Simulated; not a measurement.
HgS:

```
Hg S
1.0
     0.00000    2.79076    2.79076
     2.79076    0.00000    2.79076
     2.79076    2.79076    0.00000
Hg S
1 1
Cartesian
  0.0000 0.0000 0.0000
  2.7908 2.7908 2.7908
```

Measurements of this composition are mostly on another form, of space group No. 152.

| Property | Result |
| --- | --- |
| Program | unnamed code |
| Task | relaxation of cell and atoms |
| Functional | B3LYP |
| Potentials or basis | built-in PAW |
| Cutoff | 420 eV (not typed: the program's choice for these potentials) |
| k mesh | 4 × 4 × 4 |
| Occupations | fermi-dirac, width 0.05 eV |
| Spin | no spin polarisation |

At the start: volume 21.74 Å³/atom.

Where does the relaxation end?

It ends after 5 steps and the volume is 22.51 Å³/atom (+3.5 %); space group Fm-3m (No. 225, to 0.05 Å).

Step by step:
| step | energy change (eV) | largest force (eV/Å) | volume (Å³) |
| --- | --- | --- | --- |
| 1 | 0.0000 | 0.0000 | 43.47 |
| 2 | -0.0050 | 0.0000 | 46.13 |
| 3 | -0.0107 | 0.0000 | 45.09 |
| 4 | -0.0108 | 0.0000 | 45.01 |
| 5 | -0.0115 | 0.0000 | 45.01 |

Final structure:
```
Hg S
1.0
     0.00000    2.82336    2.82336
     2.82336    0.00000    2.82336
     2.82336    2.82336    0.00000
Hg S
1 1
Direct
  0.00000 0.00000 0.00000
  0.50000 0.50000 0.50000
```

Caveat: the k mesh is coarse (spacing up to 0.49 Å⁻¹), so the values aren't converged, least of all with exact exchange; the plane-wave basis is chosen anew once the cell has moved, so the energies of steps on either side of that aren't comparable; the PAW data sets come from PBE, with cores solved anew for the run's functional, which leaves a small shift of forces and pressure.

Cost: the B3LYP cell relaxation behind this (2 atoms in its input) took 23 s (wall time) on 2 threads of Arm Neoverse V2, with a peak memory of 0.65 GiB. Command: `dft run input.yaml --threads 2 --pin off --max-ram 5632MiB --backend cpu --events-out ev --progress --plain --runs-dir out`. The host was shared, and the program was a development build.
